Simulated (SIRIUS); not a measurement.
# AlGaP2 (P-4m2) in SIRIUS: a series of runs, part 2 of 4

SIRIUS 7.12.0.

### 3 Equation of state, LDA, 19.56 Å³/atom (volume scaled by 0.96)

Input file sirius.json:

```json
{
  "control": {
    "processing_unit": "cpu",
    "std_evp_solver_name": "lapack",
    "gen_evp_solver_name": "lapack",
    "verbosity": 2,
    "print_forces": false,
    "ortho_rf": true,
    "use_second_variation": true,
    "rmt_max": 3.0,
    "num_bands_to_print": 24,
    "save_wf": true
  },
  "parameters": {
    "electronic_structure_method": "full_potential_lapwlo",
    "xc_functionals": ["XC_LDA_X", "XC_LDA_C_PW"],
    "core_relativity": "dirac",
    "valence_relativity": "iora",
    "num_fv_states": 38,
    "smearing": "fermi_dirac",
    "smearing_width": 0.0018374661,
    "pw_cutoff": 20,
    "gk_cutoff": 3.82,
    "lmax_apw": 10,
    "lmax_rho": 8,
    "lmax_pot": 8,
    "num_mag_dims": 0,
    "auto_rmt": 0,
    "ngridk": [7, 7, 5],
    "shiftk": [0, 0, 0],
    "num_dft_iter": 80,
    "energy_tol": 1e-07,
    "density_tol": 1e-05,
    "use_symmetry": true
  },
  "settings": {"tol_ne": 1e-10},
  "iterative_solver": {"type": "exact"},
  "mixer": {"type": "anderson", "beta": 0.5, "max_history": 8},
  "unit_cell": {
    "lattice_vectors": [[7.2059972998, 0.0, 0.0], [0.0, 7.2059972998, 0.0], [0.0, 0.0, 10.1702685426]],
    "atom_types": ["Al", "Ga", "P"],
    "atom_files": {"Al": "Al.json", "Ga": "Ga.json", "P": "P.json"},
    "atoms": {"Al": [[0.5, 0.5, 0.5]], "Ga": [[0.0, 0.0, 0.0]], "P": [[0.5, 0.0, 0.7496088], [0.0, 0.5, 0.2503912]]}
  }
}
```

Input file Al.json:

```json
{
  "name": "aluminium",
  "symbol": "Al",
  "number": 13,
  "mass": 26.9815386,
  "rmin": 1e-06,
  "rmt": 2.11,
  "nrmt": 800,
  "rinf": 20.43,
  "core": "1s",
  "valence": [
    {"basis": [{"enu": -0.01, "dme": 0, "n": 0, "auto": 0}, {"enu": -0.01, "dme": 1, "n": 0, "auto": 0}]},
    {"l": 0, "n": 1, "basis": [{"enu": 0.0473, "dme": 0, "n": 0, "auto": 0}]},
    {"l": 1, "n": 2, "basis": [{"enu": 0.09, "dme": 0, "n": 0, "auto": 0}]},
    {"l": 2, "n": 3, "basis": [{"enu": 0.09, "dme": 0, "n": 0, "auto": 0}]},
    {"l": 3, "n": 4, "basis": [{"enu": 0.09, "dme": 0, "n": 0, "auto": 0}]}
  ],
  "lo": [
    {
      "l": 0,
      "basis": [{"enu": 0.0473, "dme": 0, "n": 0, "auto": 0}, {"enu": 0.0473, "dme": 1, "n": 0, "auto": 0}]
    },
    {
      "l": 0,
      "basis": [{"enu": -3.755, "dme": 0, "n": 2, "auto": 1}, {"enu": -3.755, "dme": 1, "n": 2, "auto": 1}]
    },
    {
      "l": 0,
      "basis": [{"enu": -3.755, "dme": 1, "n": 2, "auto": 1}, {"enu": 0.0473, "dme": 0, "n": 0, "auto": 0}]
    },
    {
      "l": 0,
      "basis": [{"enu": 0.0473, "dme": 0, "n": 0, "auto": 0}, {"enu": 3.6412, "dme": 0, "n": 0, "auto": 0}]
    },
    {"l": 1, "basis": [{"enu": 0.09, "dme": 0, "n": 0, "auto": 0}, {"enu": 0.09, "dme": 1, "n": 0, "auto": 0}]},
    {
      "l": 1,
      "basis": [{"enu": -2.3697, "dme": 0, "n": 2, "auto": 1}, {"enu": -2.3697, "dme": 1, "n": 2, "auto": 1}]
    },
    {
      "l": 1,
      "basis": [{"enu": -2.3697, "dme": 1, "n": 2, "auto": 1}, {"enu": 0.09, "dme": 0, "n": 0, "auto": 0}]
    },
    {"l": 1, "basis": [{"enu": 0.09, "dme": 0, "n": 0, "auto": 0}, {"enu": 4.2229, "dme": 0, "n": 0, "auto": 0}]},
    {"l": 2, "basis": [{"enu": 0.09, "dme": 0, "n": 0, "auto": 0}, {"enu": 0.09, "dme": 1, "n": 0, "auto": 0}]},
    {"l": 2, "basis": [{"enu": 0.09, "dme": 1, "n": 0, "auto": 0}, {"enu": 0.09, "dme": 2, "n": 0, "auto": 0}]},
    {"l": 2, "basis": [{"enu": 0.09, "dme": 0, "n": 0, "auto": 0}, {"enu": 3.594, "dme": 0, "n": 0, "auto": 0}]},
    {"l": 3, "basis": [{"enu": 0.09, "dme": 0, "n": 0, "auto": 0}, {"enu": 0.09, "dme": 1, "n": 0, "auto": 0}]}
  ],
  "free_atom": [... radial grid and density of the free atom, the start of the SCF ...]
}
```

Input file Ga.json:

```json
{
  "name": "gallium",
  "symbol": "Ga",
  "number": 31,
  "mass": 69.723,
  "rmin": 1e-06,
  "rmt": 2.2,
  "nrmt": 800,
  "rinf": 19.67,
  "core": "1s2s2p",
  "valence": [
    {"basis": [{"enu": -0.01, "dme": 0, "n": 0, "auto": 0}, {"enu": -0.01, "dme": 1, "n": 0, "auto": 0}]},
    {"l": 0, "n": 1, "basis": [{"enu": 0.0221, "dme": 0, "n": 0, "auto": 0}]},
    {"l": 1, "n": 2, "basis": [{"enu": 0.09, "dme": 0, "n": 0, "auto": 0}]},
    {"l": 2, "n": 3, "basis": [{"enu": 0.09, "dme": 0, "n": 0, "auto": 0}]},
[... 27 lines left out ...]
    },
    {"l": 1, "basis": [{"enu": 0.09, "dme": 0, "n": 0, "auto": 0}, {"enu": 3.8917, "dme": 0, "n": 0, "auto": 0}]},
    {"l": 2, "basis": [{"enu": 0.09, "dme": 0, "n": 0, "auto": 0}, {"enu": 0.09, "dme": 1, "n": 0, "auto": 0}]},
    {
      "l": 2,
      "basis": [{"enu": -0.5241, "dme": 0, "n": 3, "auto": 1}, {"enu": -0.5241, "dme": 1, "n": 3, "auto": 1}]
    },
    {
      "l": 2,
      "basis": [{"enu": -0.5241, "dme": 1, "n": 3, "auto": 1}, {"enu": 0.09, "dme": 0, "n": 0, "auto": 0}]
    },
    {"l": 2, "basis": [{"enu": 0.09, "dme": 0, "n": 0, "auto": 0}, {"enu": 4.3875, "dme": 0, "n": 0, "auto": 0}]},
    {"l": 3, "basis": [{"enu": 0.09, "dme": 0, "n": 0, "auto": 0}, {"enu": 0.09, "dme": 1, "n": 0, "auto": 0}]},
    {"l": 3, "basis": [{"enu": 0.09, "dme": 0, "n": 0, "auto": 0}, {"enu": 3.685, "dme": 0, "n": 0, "auto": 0}]}
  ],
  "free_atom": [... radial grid and density of the free atom, the start of the SCF ...]
}
```

Input file P.json:

```json
{
  "name": "phosphorus",
  "symbol": "P",
  "number": 15,
  "mass": 30.973762,
  "rmin": 1e-06,
  "rmt": 2.11,
  "nrmt": 800,
  "rinf": 15.16,
  "core": "1s",
  "valence": [
    {"basis": [{"enu": -0.01, "dme": 0, "n": 0, "auto": 0}, {"enu": -0.01, "dme": 1, "n": 0, "auto": 0}]},
    {"l": 0, "n": 1, "basis": [{"enu": -0.0145, "dme": 0, "n": 0, "auto": 0}]},
    {"l": 1, "n": 2, "basis": [{"enu": 0.09, "dme": 0, "n": 0, "auto": 0}]},
    {"l": 2, "n": 3, "basis": [{"enu": 0.09, "dme": 0, "n": 0, "auto": 0}]},
    {"l": 3, "n": 4, "basis": [{"enu": 0.09, "dme": 0, "n": 0, "auto": 0}]}
  ],
  "lo": [
    {
      "l": 0,
      "basis": [{"enu": -0.0145, "dme": 0, "n": 0, "auto": 0}, {"enu": -0.0145, "dme": 1, "n": 0, "auto": 0}]
    },
    {
      "l": 0,
      "basis": [{"enu": -0.0145, "dme": 1, "n": 0, "auto": 0}, {"enu": -0.0145, "dme": 2, "n": 0, "auto": 0}]
    },
    {
      "l": 0,
      "basis": [{"enu": -6.0606, "dme": 0, "n": 2, "auto": 1}, {"enu": -6.0606, "dme": 1, "n": 2, "auto": 1}]
    },
    {
      "l": 0,
      "basis": [{"enu": -0.0145, "dme": 0, "n": 0, "auto": 0}, {"enu": 2.6809, "dme": 0, "n": 0, "auto": 0}]
    },
    {"l": 1, "basis": [{"enu": 0.09, "dme": 0, "n": 0, "auto": 0}, {"enu": 0.09, "dme": 1, "n": 0, "auto": 0}]},
    {
      "l": 1,
      "basis": [{"enu": -4.2788, "dme": 0, "n": 2, "auto": 1}, {"enu": -4.2788, "dme": 1, "n": 2, "auto": 1}]
    },
    {
      "l": 1,
      "basis": [{"enu": -4.2788, "dme": 1, "n": 2, "auto": 1}, {"enu": 0.09, "dme": 0, "n": 0, "auto": 0}]
    },
    {"l": 1, "basis": [{"enu": 0.09, "dme": 0, "n": 0, "auto": 0}, {"enu": 4.2229, "dme": 0, "n": 0, "auto": 0}]},
    {"l": 2, "basis": [{"enu": 0.09, "dme": 0, "n": 0, "auto": 0}, {"enu": 0.09, "dme": 1, "n": 0, "auto": 0}]},
    {"l": 2, "basis": [{"enu": 0.09, "dme": 1, "n": 0, "auto": 0}, {"enu": 0.09, "dme": 2, "n": 0, "auto": 0}]},
    {"l": 2, "basis": [{"enu": 0.09, "dme": 0, "n": 0, "auto": 0}, {"enu": 3.594, "dme": 0, "n": 0, "auto": 0}]},
    {"l": 3, "basis": [{"enu": 0.09, "dme": 0, "n": 0, "auto": 0}, {"enu": 0.09, "dme": 1, "n": 0, "auto": 0}]}
  ],
  "free_atom": [... radial grid and density of the free atom, the start of the SCF ...]
}
```

Input file sirius_start.json:

```json
{
  "control": {
    "processing_unit": "cpu",
    "std_evp_solver_name": "lapack",
    "gen_evp_solver_name": "lapack",
    "verbosity": 1,
    "print_forces": false,
    "ortho_rf": true,
    "use_second_variation": true,
    "rmt_max": 3.0,
    "num_bands_to_print": 24,
    "save_wf": false
  },
  "parameters": {
    "electronic_structure_method": "full_potential_lapwlo",
    "xc_functionals": ["XC_LDA_X", "XC_LDA_C_PW"],
    "core_relativity": "dirac",
    "valence_relativity": "iora",
    "num_fv_states": 38,
    "smearing": "fermi_dirac",
    "smearing_width": 0.0055123983,
    "pw_cutoff": 20,
    "gk_cutoff": 3.05,
    "lmax_apw": 10,
    "lmax_rho": 8,
    "lmax_pot": 8,
    "num_mag_dims": 0,
    "auto_rmt": 0,
    "ngridk": [3, 3, 2],
    "shiftk": [0, 0, 0],
    "num_dft_iter": 30,
    "energy_tol": 0.01,
    "density_tol": 0.05,
    "use_symmetry": true
  },
  "settings": {"tol_ne": 1e-10},
  "iterative_solver": {"type": "exact"},
  "mixer": {"type": "anderson", "beta": 0.5, "max_history": 8},
  "unit_cell": {
    "lattice_vectors": [[7.2059972998, 0.0, 0.0], [0.0, 7.2059972998, 0.0], [0.0, 0.0, 10.1702685426]],
    "atom_types": ["Al", "Ga", "P"],
    "atom_files": {"Al": "Al.json", "Ga": "Ga.json", "P": "P.json"},
    "atoms": {"Al": [[0.5, 0.5, 0.5]], "Ga": [[0.0, 0.0, 0.0]], "P": [[0.5, 0.0, 0.7496088], [0.0, 0.5, 0.2503912]]}
  }
}
```

Potentials or basis: all-electron FP-LAPW, apw+lo standard.

Run with:

```bash
> OMP_NUM_THREADS=1 sirius.scf --input=sirius_start.json --output=start.json
> OMP_NUM_THREADS=1 sirius.scf --input=sirius.json --output=output.json --task=1
```

Wall time 3.1 min (1 thread of Arm Neoverse V1, shared host); peak memory 0.75 GiB.

The run converged. Its results:

```
Free energy                                       : -77969.7414 eV
Band gap on the k mesh                            : 1.42 eV, indirect (least direct gap 1.48 eV)
All electrons inside the program's atomic spheres : Ga 29.37; P 13.20; Al 11.16 (radii Al 2.11, Ga 2.2, P 2.11 bohr)
```

Caveat: an odd mesh through Γ misses points on the zone boundary, where band edges often lie.

### 4 Equation of state, LDA, 19.97 Å³/atom (volume scaled by 0.98)

sirius.json: that of step 3 with these lines changed.

```diff
@@ -39,3 +39,3 @@
   "unit_cell": {
-    "lattice_vectors": [[7.2059972998, 0.0, 0.0], [0.0, 7.2059972998, 0.0], [0.0, 0.0, 10.1702685426]],
+    "lattice_vectors": [[7.2556954033, 0.0, 0.0], [0.0, 7.2556954033, 0.0], [0.0, 0.0, 10.2404105422]],
     "atom_types": ["Al", "Ga", "P"],
```

Input file Al.json:

```json
{
  "name": "aluminium",
  "symbol": "Al",
  "number": 13,
  "mass": 26.9815386,
  "rmin": 1e-06,
  "rmt": 2.11,
  "nrmt": 800,
  "rinf": 20.43,
  "core": "1s",
  "valence": [
    {"basis": [{"enu": -0.02, "dme": 0, "n": 0, "auto": 0}, {"enu": -0.02, "dme": 1, "n": 0, "auto": 0}]},
    {"l": 0, "n": 1, "basis": [{"enu": 0.0373, "dme": 0, "n": 0, "auto": 0}]},
    {"l": 1, "n": 2, "basis": [{"enu": 0.08, "dme": 0, "n": 0, "auto": 0}]},
    {"l": 2, "n": 3, "basis": [{"enu": 0.08, "dme": 0, "n": 0, "auto": 0}]},
    {"l": 3, "n": 4, "basis": [{"enu": 0.08, "dme": 0, "n": 0, "auto": 0}]}
  ],
  "lo": [
    {
      "l": 0,
      "basis": [{"enu": 0.0373, "dme": 0, "n": 0, "auto": 0}, {"enu": 0.0373, "dme": 1, "n": 0, "auto": 0}]
    },
    {
      "l": 0,
      "basis": [{"enu": -3.765, "dme": 0, "n": 2, "auto": 1}, {"enu": -3.765, "dme": 1, "n": 2, "auto": 1}]
    },
    {
      "l": 0,
      "basis": [{"enu": -3.765, "dme": 1, "n": 2, "auto": 1}, {"enu": 0.0373, "dme": 0, "n": 0, "auto": 0}]
    },
    {
      "l": 0,
      "basis": [{"enu": 0.0373, "dme": 0, "n": 0, "auto": 0}, {"enu": 3.6312, "dme": 0, "n": 0, "auto": 0}]
    },
    {"l": 1, "basis": [{"enu": 0.08, "dme": 0, "n": 0, "auto": 0}, {"enu": 0.08, "dme": 1, "n": 0, "auto": 0}]},
    {
      "l": 1,
      "basis": [{"enu": -2.3797, "dme": 0, "n": 2, "auto": 1}, {"enu": -2.3797, "dme": 1, "n": 2, "auto": 1}]
    },
    {
      "l": 1,
      "basis": [{"enu": -2.3797, "dme": 1, "n": 2, "auto": 1}, {"enu": 0.08, "dme": 0, "n": 0, "auto": 0}]
    },
    {"l": 1, "basis": [{"enu": 0.08, "dme": 0, "n": 0, "auto": 0}, {"enu": 4.2129, "dme": 0, "n": 0, "auto": 0}]},
    {"l": 2, "basis": [{"enu": 0.08, "dme": 0, "n": 0, "auto": 0}, {"enu": 0.08, "dme": 1, "n": 0, "auto": 0}]},
    {"l": 2, "basis": [{"enu": 0.08, "dme": 1, "n": 0, "auto": 0}, {"enu": 0.08, "dme": 2, "n": 0, "auto": 0}]},
    {"l": 2, "basis": [{"enu": 0.08, "dme": 0, "n": 0, "auto": 0}, {"enu": 3.584, "dme": 0, "n": 0, "auto": 0}]},
    {"l": 3, "basis": [{"enu": 0.08, "dme": 0, "n": 0, "auto": 0}, {"enu": 0.08, "dme": 1, "n": 0, "auto": 0}]}
  ],
  "free_atom": [... radial grid and density of the free atom, the start of the SCF ...]
}
```

Input file Ga.json:

```json
{
  "name": "gallium",
  "symbol": "Ga",
  "number": 31,
  "mass": 69.723,
  "rmin": 1e-06,
  "rmt": 2.2,
  "nrmt": 800,
  "rinf": 19.67,
  "core": "1s2s2p",
  "valence": [
    {"basis": [{"enu": -0.02, "dme": 0, "n": 0, "auto": 0}, {"enu": -0.02, "dme": 1, "n": 0, "auto": 0}]},
    {"l": 0, "n": 1, "basis": [{"enu": 0.0121, "dme": 0, "n": 0, "auto": 0}]},
    {"l": 1, "n": 2, "basis": [{"enu": 0.08, "dme": 0, "n": 0, "auto": 0}]},
    {"l": 2, "n": 3, "basis": [{"enu": 0.08, "dme": 0, "n": 0, "auto": 0}]},
[... 27 lines left out ...]
    },
    {"l": 1, "basis": [{"enu": 0.08, "dme": 0, "n": 0, "auto": 0}, {"enu": 3.8817, "dme": 0, "n": 0, "auto": 0}]},
    {"l": 2, "basis": [{"enu": 0.08, "dme": 0, "n": 0, "auto": 0}, {"enu": 0.08, "dme": 1, "n": 0, "auto": 0}]},
    {
      "l": 2,
      "basis": [{"enu": -0.5341, "dme": 0, "n": 3, "auto": 1}, {"enu": -0.5341, "dme": 1, "n": 3, "auto": 1}]
    },
    {
      "l": 2,
      "basis": [{"enu": -0.5341, "dme": 1, "n": 3, "auto": 1}, {"enu": 0.08, "dme": 0, "n": 0, "auto": 0}]
    },
    {"l": 2, "basis": [{"enu": 0.08, "dme": 0, "n": 0, "auto": 0}, {"enu": 4.3775, "dme": 0, "n": 0, "auto": 0}]},
    {"l": 3, "basis": [{"enu": 0.08, "dme": 0, "n": 0, "auto": 0}, {"enu": 0.08, "dme": 1, "n": 0, "auto": 0}]},
    {"l": 3, "basis": [{"enu": 0.08, "dme": 0, "n": 0, "auto": 0}, {"enu": 3.675, "dme": 0, "n": 0, "auto": 0}]}
  ],
  "free_atom": [... radial grid and density of the free atom, the start of the SCF ...]
}
```

Input file P.json:

```json
{
  "name": "phosphorus",
  "symbol": "P",
  "number": 15,
  "mass": 30.973762,
  "rmin": 1e-06,
  "rmt": 2.11,
  "nrmt": 800,
  "rinf": 15.16,
  "core": "1s",
  "valence": [
    {"basis": [{"enu": -0.02, "dme": 0, "n": 0, "auto": 0}, {"enu": -0.02, "dme": 1, "n": 0, "auto": 0}]},
    {"l": 0, "n": 1, "basis": [{"enu": -0.0245, "dme": 0, "n": 0, "auto": 0}]},
    {"l": 1, "n": 2, "basis": [{"enu": 0.08, "dme": 0, "n": 0, "auto": 0}]},
    {"l": 2, "n": 3, "basis": [{"enu": 0.08, "dme": 0, "n": 0, "auto": 0}]},
    {"l": 3, "n": 4, "basis": [{"enu": 0.08, "dme": 0, "n": 0, "auto": 0}]}
  ],
  "lo": [
    {
      "l": 0,
      "basis": [{"enu": -0.0245, "dme": 0, "n": 0, "auto": 0}, {"enu": -0.0245, "dme": 1, "n": 0, "auto": 0}]
    },
    {
      "l": 0,
      "basis": [{"enu": -0.0245, "dme": 1, "n": 0, "auto": 0}, {"enu": -0.0245, "dme": 2, "n": 0, "auto": 0}]
    },
    {
      "l": 0,
      "basis": [{"enu": -6.0706, "dme": 0, "n": 2, "auto": 1}, {"enu": -6.0706, "dme": 1, "n": 2, "auto": 1}]
    },
    {
      "l": 0,
      "basis": [{"enu": -0.0245, "dme": 0, "n": 0, "auto": 0}, {"enu": 2.6709, "dme": 0, "n": 0, "auto": 0}]
    },
    {"l": 1, "basis": [{"enu": 0.08, "dme": 0, "n": 0, "auto": 0}, {"enu": 0.08, "dme": 1, "n": 0, "auto": 0}]},
    {
      "l": 1,
      "basis": [{"enu": -4.2888, "dme": 0, "n": 2, "auto": 1}, {"enu": -4.2888, "dme": 1, "n": 2, "auto": 1}]
    },
    {
      "l": 1,
      "basis": [{"enu": -4.2888, "dme": 1, "n": 2, "auto": 1}, {"enu": 0.08, "dme": 0, "n": 0, "auto": 0}]
    },
    {"l": 1, "basis": [{"enu": 0.08, "dme": 0, "n": 0, "auto": 0}, {"enu": 4.2129, "dme": 0, "n": 0, "auto": 0}]},
    {"l": 2, "basis": [{"enu": 0.08, "dme": 0, "n": 0, "auto": 0}, {"enu": 0.08, "dme": 1, "n": 0, "auto": 0}]},
    {"l": 2, "basis": [{"enu": 0.08, "dme": 1, "n": 0, "auto": 0}, {"enu": 0.08, "dme": 2, "n": 0, "auto": 0}]},
    {"l": 2, "basis": [{"enu": 0.08, "dme": 0, "n": 0, "auto": 0}, {"enu": 3.584, "dme": 0, "n": 0, "auto": 0}]},
    {"l": 3, "basis": [{"enu": 0.08, "dme": 0, "n": 0, "auto": 0}, {"enu": 0.08, "dme": 1, "n": 0, "auto": 0}]}
  ],
  "free_atom": [... radial grid and density of the free atom, the start of the SCF ...]
}
```

sirius_start.json: that of step 3 with these lines changed.

```diff
@@ -39,3 +39,3 @@
   "unit_cell": {
-    "lattice_vectors": [[7.2059972998, 0.0, 0.0], [0.0, 7.2059972998, 0.0], [0.0, 0.0, 10.1702685426]],
+    "lattice_vectors": [[7.2556954033, 0.0, 0.0], [0.0, 7.2556954033, 0.0], [0.0, 0.0, 10.2404105422]],
     "atom_types": ["Al", "Ga", "P"],
```

Run with:

```bash
> OMP_NUM_THREADS=1 sirius.scf --input=sirius_start.json --output=start.json
> OMP_NUM_THREADS=1 sirius.scf --input=sirius.json --output=output.json --task=1
```

It took 3.2 min on 1 thread of Arm Neoverse V1, shared host; peak memory 0.76 GiB.

The run converged. Its results:

* Free energy: -77969.7444 eV
* Band gap on the k mesh: 1.45 eV, indirect (least direct gap 1.52 eV)
* All electrons inside the program's atomic spheres: Ga 29.35; P 13.18; Al 11.14 (radii Al 2.11, Ga 2.2, P 2.11 bohr)

Caveat: an odd mesh through Γ misses points on the zone boundary, where band edges often lie.

### 5 Equation of state, LDA, 20.38 Å³/atom

sirius.json: that of step 4 with these lines changed.

```diff
@@ -39,3 +39,3 @@
   "unit_cell": {
-    "lattice_vectors": [[7.2556954033, 0.0, 0.0], [0.0, 7.2556954033, 0.0], [0.0, 0.0, 10.2404105422]],
+    "lattice_vectors": [[7.3047218594, 0.0, 0.0], [0.0, 7.3047218594, 0.0], [0.0, 0.0, 10.3096046043]],
     "atom_types": ["Al", "Ga", "P"],
```

Al.json is that of step 4.

Ga.json is that of step 4.

P.json is that of step 4.

sirius_start.json: that of step 4 with these lines changed.

```diff
@@ -39,3 +39,3 @@
   "unit_cell": {
-    "lattice_vectors": [[7.2556954033, 0.0, 0.0], [0.0, 7.2556954033, 0.0], [0.0, 0.0, 10.2404105422]],
+    "lattice_vectors": [[7.3047218594, 0.0, 0.0], [0.0, 7.3047218594, 0.0], [0.0, 0.0, 10.3096046043]],
     "atom_types": ["Al", "Ga", "P"],
```

Run with:

```bash
> OMP_NUM_THREADS=1 sirius.scf --input=sirius_start.json --output=start.json
> OMP_NUM_THREADS=1 sirius.scf --input=sirius.json --output=output.json --task=1
```

It took 3.4 min on 1 thread of Arm Neoverse V1, shared host; peak memory 0.76 GiB.

Results (log left out):

* Free energy: -77969.7291 eV
* Band gap on the k mesh: 1.49 eV, indirect (least direct gap 1.55 eV)
* All electrons inside the program's atomic spheres: Ga 29.33; P 13.16; Al 11.12 (radii Al 2.11, Ga 2.2, P 2.11 bohr)

Caveat: an odd mesh through Γ misses points on the zone boundary, where band edges often lie.

[end of part 2 of 4]
